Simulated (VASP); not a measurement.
Here is a VASP 6.6.1 calculation.

The input INCAR:

```
SYSTEM = AgI
  PREC = Accurate
  ENCUT = 500
  EDIFF = 1E-8
  ISMEAR = -1
  SIGMA = 0.05
  LREAL = .FALSE.
  LASPH = .TRUE.
  NELM = 80
  ALGO = Fast
  ISIF = 2
  LWAVE = .FALSE.
  LCHARG = .FALSE.
  LEPSILON = .TRUE.
  IBRION = 8
```

Contents of KPOINTS:

```
regular mesh
0
G
  8 8 8
  0 0 0
```

File POSCAR:

```
AgI
1.0
    0.0000000000      2.8633961515      2.8633961515
    2.8633961515      0.0000000000      2.8633961515
    2.8633961515      2.8633961515      0.0000000000
I Ag
1 1
Cartesian
    2.8633961515      2.8633961515      2.8633961515
    0.0000000000      0.0000000000      0.0000000000
```

Potentials or basis: VASP PAW LDA potentials, release 64 (I, Ag).

Command:

```sh
$ cat potpaw_LDA.64/I/POTCAR potpaw_LDA.64/Ag/POTCAR > POTCAR
$ mpirun -np 1 vasp_std > vasp.out
```

**Question.** What does it give for the electronic dielectric tensor (diagonal)?

**Answer.** 9.43.

**Question.** Estimate the Born charges (mean of the diagonal).

**Answer.** I -1.57; Ag +1.57 e.

**Question.** What does it give for the highest phonon frequency at Γ?

**Answer.** 106 cm⁻¹.

**Question.** Estimate the band gap on the k mesh.

**Answer.** None (metal or under the smearing width).

Electronic dielectric tensor:
```
9.43 0.00 0.00
0.00 9.43 0.00
0.00 0.00 9.43
```

The run has no spin-orbit coupling, so splittings on I are missing.

Time and hardware: the VASP run behind this (2 atoms in its input) took 4 min of wall time on one MPI rank of Intel Xeon Platinum 8488C (Sapphire Rapids). The host was shared with other jobs, which can slow a run.
